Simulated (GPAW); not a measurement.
**TiMo in GPAW: the effect of target pressure**

The system is TiMo.

```
Mo Ti
1.0
     1.59357   -2.36042    0.00000
     1.59357    2.36042    0.00000
     0.00000    0.00000    4.25072
Mo Ti
1 1
Direct
  0.00000 0.00000 0.00000
  0.50000 0.50000 0.50000
```

The cell comes from a database or a generator and needn't be the stable form of this composition.

Alike in all runs:

```yaml
Program: GPAW 26.7.0
Task: relaxation of cell and atoms
Functional: PBEsol
Potentials_or_basis: PAW data sets generated in the run's folder for this functional
Cutoff: 600 eV
Basis: pw
k_mesh: 7 × 7 × 5
Occupations: fermi-dirac, width 0.05 eV
Spin: no spin polarisation
```

Each run relaxes the cell or the atoms first.

| target pressure | target pressure | relaxed volume (Å³/atom) |
| --- | --- | --- |
| 0 GPa | - | 15.37 |
| 2 GPa | 2 GPa | 15.21 |
| 5 GPa | 5 GPa | ? |
| 10 GPa | 10 GPa | 14.65 |
| 20 GPa | 20 GPa | 14.07 |
| 30 GPa | 30 GPa | 13.56 |

**Question.** What does the run with target pressure 5 GPa give?

**Answer.** Relaxed volume 14.99 Å³/atom.

Worked out: In Murnaghan's law V^(-B') rises as a straight line in P. The other rows fit best with B' = 3.2, V0 = 15.37 Å³/atom and B0 = 195 GPa, which gives 14.99 Å³/atom at 5 GPa, against the run's 14.99.

Caveats: the real-space grid changes only in steps as the cell moves; the volume moved by over 15 % at a fixed basis, so the end points are rough (some runs).

Runs at the PBE level aren't shown here.

Time and hardware: 6 timed runs behind this (PBEsol cell relaxation; inputs of 2 atoms) took 54 to 73 s of wall time each (median 67 s), on one thread of AMD EPYC 9R45 (Zen 5). The hosts were shared with other jobs, which can slow a run.
